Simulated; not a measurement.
A 12-atom cell of NbInO4 (P2/c) from a materials database at its r2SCAN geometry, run at 3 levels of theory. Non-magnetic throughout; all numbers are computed.

The PBE+SOC input:
```yaml
crystal:
  lattice:
    - [4.8584050481, 0.0, -0.0065893501]
    - [0.0, 5.7973292647, 0.0]
    - [-0.0845460895, 0.0, 5.1526977553]
  atoms:
    - { symbol: Nb, position: [0.0, 0.8217589123, 0.75] }
    - { symbol: Nb, position: [0.0, 0.1782410877, 0.25] }
    - { symbol: In, position: [0.5, 0.3188077831, 0.75] }
    - { symbol: In, position: [0.5, 0.6811922169, 0.25] }
    - { symbol: O, position: [0.2596659337, 0.381186619, 0.4015376089] }
    - { symbol: O, position: [0.7403340663, 0.381186619, 0.0984623911] }
    - { symbol: O, position: [0.7403340663, 0.618813381, 0.5984623911] }
    - { symbol: O, position: [0.2596659337, 0.618813381, 0.9015376089] }
    - { symbol: O, position: [0.2148966283, 0.8973451463, 0.4384909189] }
    - { symbol: O, position: [0.7851033717, 0.8973451463, 0.0615090811] }
    - { symbol: O, position: [0.7851033717, 0.1026548537, 0.5615090811] }
    - { symbol: O, position: [0.2148966283, 0.1026548537, 0.9384909189] }
kpoints:
  mp_grid: { grid: [6, 4, 6] }
  band_path:
    path:
      - [0.0, 0.0, 0.0]
      - [0.0, 0.5, 0.0]
      - [0.0, 0.5, 0.5]
      - [0.0, 0.0, 0.5]
      - [-0.5, 0.0, 0.5]
      - [-0.5, 0.5, 0.5]
      - [-0.5, 0.5, 0.0]
      - [-0.5, 0.0, 0.0]
      - [0.317708, 0.0, -0.255208]
      - [0.161458, 0.0, 0.479167]
    npoints: 1
hamiltonian:
  xc: pbe
scf:
  occupations: { method: fixed }
  n_extra_bands: 14
magnetization:
  noncollinear: true
  spin_orbit: true
output:
  forces: true
  stress: true
  eigenvalues: true
```

Main results, then, where recorded, the levels near the gap in eV from the Fermi energy (columns number the bands from 0), one row a point of the path (Γ, Z, D, B, A, E, C₂, Y₂, (0.318, 0, -0.255), (0.161, 0, 0.479)):
```
Crystal: 12 atoms, lattice volume = 145.126 Å³
Symmetry: 4 space group operations + 4 with time reversal
Magnetic group: BNS 13.66 (UNI 73)
```
```
Basis set: ecut = 420 eV, 2845 PW (Γ)
Bands: 114, of which v1, the nominal top of the filled ones, is band 100 counted from 1 (99 counted from 0)
k-points: 60 of 144
Free energy (F): -24852.476895 eV
Fermi energy:    8.829108 eV
--- Forces (eV/Å), atoms counted from 1 ---
  atom   1  Nb      0.00000      0.08775      0.00000
  atom   2  Nb      0.00000    -0.08775      0.00000
  atom   3  In      0.00000    -0.06657      0.00000
  atom   4  In      0.00000      0.06657      0.00000
  atom   5  O     -0.04200      0.04190    -0.01191
  atom   6  O       0.04200      0.04190      0.01191
  atom   7  O       0.04200    -0.04190      0.01191
  atom   8  O     -0.04200    -0.04190    -0.01191
  atom   9  O     -0.00894      0.06473      0.00243
  atom  10  O       0.00894      0.06473    -0.00243
  atom  11  O       0.00894    -0.06473    -0.00243
  atom  12  O     -0.00894    -0.06473      0.00243
--- Stress (GPa, compression-positive) ---
        5.270731       0.000000       0.109944
        0.000000       5.388716       0.000000
        0.109944       0.000000       5.424960
  P = ⅓ Tr σ = 5.3615 GPa (53.615 kbar)
```

The PBE+SOC gap is indirect, 3.27 eV (k = (0.318, 0, -0.255) to k = (0.161, 0, 0.479)), below the direct gap of 3.40 eV at Z.

Problem. In the first input these blocks are replaced (the band path and keys that only write files left aside):
```yaml
hamiltonian:
  xc: r2scan
scf:
  occupations: { method: fixed }
  n_extra_bands: 7
```
(magnetization left out)
What comes out?

Solution.
```
Basis set: ecut = 500 eV, 3691 PW (Γ)
Bands: 57, of which v1, the nominal top of the filled ones, is band 50 counted from 1 (49 counted from 0)
k-points: 60 of 144
Free energy (F): -24908.884689 eV
Fermi energy:    8.445757 eV
--- Forces (eV/Å), atoms counted from 1 ---
  atom   1  Nb      0.00000      0.00142      0.00000
  atom   2  Nb      0.00000    -0.00142      0.00000
  atom   3  In      0.00000      0.00245      0.00000
  atom   4  In      0.00000    -0.00245      0.00000
  atom   5  O     -0.00134    -0.00006    -0.00152
  atom   6  O       0.00134    -0.00006      0.00152
  atom   7  O       0.00134      0.00006      0.00152
  atom   8  O     -0.00134      0.00006    -0.00152
  atom   9  O     -0.00372      0.00195      0.00177
  atom  10  O       0.00372      0.00195    -0.00177
  atom  11  O       0.00372    -0.00195    -0.00177
  atom  12  O     -0.00372    -0.00195      0.00177
--- Stress (GPa, compression-positive) ---
        0.005828       0.000000       0.001633
        0.000000       0.007673       0.000000
        0.001628       0.000000       0.004421
  P = ⅓ Tr σ = 0.0060 GPa (0.060 kbar)
```
```tsv
band_47	band_48	band_49	band_50	band_51	band_52
-0.487	-0.179	-0.134	4.023	4.485	4.573
-0.538	-0.358	-0.057	3.828	4.641	4.733
-0.517	-0.334	-0.334	4.068	4.068	4.780
-0.416	-0.237	-0.237	3.917	3.917	4.544
-0.527	-0.172	-0.172	4.327	4.327	4.757
-0.813	-0.304	-0.304	4.492	4.492	4.517
-0.512	-0.343	-0.180	4.389	4.473	4.600
-0.281	-0.267	-0.032	4.387	4.420	4.423
-0.416	-0.233	0.019	4.125	4.137	4.699
-0.337	-0.299	-0.265	3.785	4.263	4.495
```
r2SCAN gives an indirect gap of 3.77 eV, from k = (0.318, 0, -0.255) to k = (0.161, 0, 0.479); the least direct gap is 3.88 eV at Z. The mean stress is close to zero (0.01 GPa).

PBE0. Against the first input these blocks differ (the band path and keys that only write files left aside):
```yaml
kpoints:
  mp_grid: { grid: [4, 4, 4] }
hamiltonian:
  xc: pbe0
scf:
  occupations: { method: fixed }
  n_extra_bands: 7
```
(magnetization left out)

```
Basis set: ecut = 420 eV, 2845 PW (Γ)
Bands: 57, of which v1, the nominal top of the filled ones, is band 50 counted from 1 (49 counted from 0)
k-points: 30 of 64
Exchange kernel: α = 0.2500, full range, Wigner–Seitz truncation, v(0) = 15103.6958 eV·Å³, q-mesh 4×4×4
hybrid outer 1: dexx = +9.170e-2 eV, tail = 1.23e-4 eV
hybrid outer 2: dexx = +3.037e-6 eV, tail = 3.73e-8 eV, Δε = 3.36e-3 eV, ΔF = 1.29e-2 eV/Å
hybrid outer 3: dexx = +1.439e-9 eV, tail = 8.26e-10 eV, Δε = 4.99e-5 eV, ΔF = 2.22e-4 eV/Å
Free energy (F): -24855.931543 eV
Fermi energy:    7.330937 eV
--- Forces (eV/Å), atoms counted from 1 ---
  atom   1  Nb      0.00000    -0.12295      0.00000
  atom   2  Nb      0.00000      0.12295      0.00000
  atom   3  In      0.00000    -0.00913      0.00000
  atom   4  In      0.00000      0.00913      0.00000
  atom   5  O     -0.21856    -0.25741    -0.13159
  atom   6  O       0.21856    -0.25741      0.13159
  atom   7  O       0.21856      0.25741      0.13159
  atom   8  O     -0.21856      0.25741    -0.13159
  atom   9  O     -0.20008      0.01930      0.11732
  atom  10  O       0.20008      0.01930    -0.11732
  atom  11  O       0.20008    -0.01930    -0.11732
  atom  12  O     -0.20008    -0.01930      0.11732
--- Stress (GPa, compression-positive) ---
       -2.575090       0.000000      -0.262690
        0.000000      -2.198961       0.000000
       -0.262690       0.000000      -2.573290
  P = ⅓ Tr σ = -2.4491 GPa (-24.491 kbar)
```
```tsv
band_47	band_48	band_49	band_50	band_51	band_52
-0.472	-0.194	-0.165	5.835	6.328	6.483
-0.552	-0.393	-0.045	5.650	6.498	6.630
-0.555	-0.349	-0.349	5.912	5.912	6.667
-0.456	-0.226	-0.226	5.715	5.715	6.434
-0.549	-0.204	-0.204	6.193	6.193	6.650
-0.872	-0.347	-0.347	6.353	6.353	6.417
-0.547	-0.378	-0.248	6.277	6.315	6.504
-0.301	-0.282	-0.084	6.271	6.284	6.311
-0.406	-0.272	0.011	5.955	5.994	6.579
-0.325	-0.305	-0.285	5.577	6.092	6.380
```

The PBE0 gap is indirect, 5.57 eV (k = (0.318, 0, -0.255) to k = (0.161, 0, 0.479)), below the direct gap of 5.69 eV at Z. The mean pressure at these positions is -2.4 GPa, compression counted positive. (The program warns that its thresholds are loose for a hybrid's stress.)

The hybrids run on coarser meshes, which limits their stresses and small splittings of levels.

Totals of different functionals, or with and without spin-orbit coupling, can't be compared.

Only the levels marked +SOC include spin-orbit coupling.

The meshes of the hybrids are coarse, so their gaps aren't converged to the digits shown.

Cost: 6 timed runs behind this (inputs of 12 atoms) took 3.4 s to 1.7 min of wall time each (median 15 s), on one NVIDIA H100 GPU, with 2 threads of AMD EPYC 7R13 (Zen 3). For example: r2SCAN single point, 3.4 s; PBE relaxation, 7.5 s; PBE band structure, 13 s; r2SCAN relaxation, 16 s; PBE0 single point, 1.7 min. This isn't a like-for-like benchmark. The hosts were shared with other jobs. The program was a development build.
